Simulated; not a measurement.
Li₃P and a denser form

Computed with an electronic-structure code, DFT PBE, scalar-relativistic, plane waves, PAW. Settings: cutoff 420 eV, Γ-centred meshes spaced at most about 0.3 Å⁻¹ (2π included), Gaussian smearing. No spin polarisation.

All energies are static (0 K, no zero-point motion). All cells are relaxed at this level.

```json
{"form": "A", "space group": "P6_3/mmc (No. 194)", "conventional cell": "a = 4.228 Å, c = 7.553 Å", "V (Å³/atom)": "14.61", "E over A (meV/atom)": "0"}
{"form": "B", "space group": "Fm-3m (No. 225)", "conventional cell": "a = 5.936 Å", "V (Å³/atom)": "13.07", "E over A (meV/atom)": "33"}
```

Task: Estimate the pressure at which B overtakes A in enthalpy, neglecting compression.

Result: With H = E + PV and fixed volumes, the enthalpies cross at P = ΔE/(V_A − V) for a denser form of volume V). For B: 0.033 eV / 1.54 Å³ = 0.0214 eV/Å³ = 3.4 GPa. (1 eV/Å³ = 160.2 GPa.) The more open form is usually the softer one, so ΔV shrinks under load and the true crossing tends to lie higher; dense phases that weren't computed may step in before it.

Task: How much more entropy per atom would B need to be favoured over A at 300 K and zero pressure?

Result: ΔS = ΔE/T = 0.033 eV / 300 K, and with k_B = 8.617×10⁻⁵ eV/K that is 1.3 k_B per atom. Vibrational entropies of polymorphs differ by a few tenths of k_B per atom as a rule, so this is out of reach.

Origin: A, reached from a Materials Project cell; B, invented.
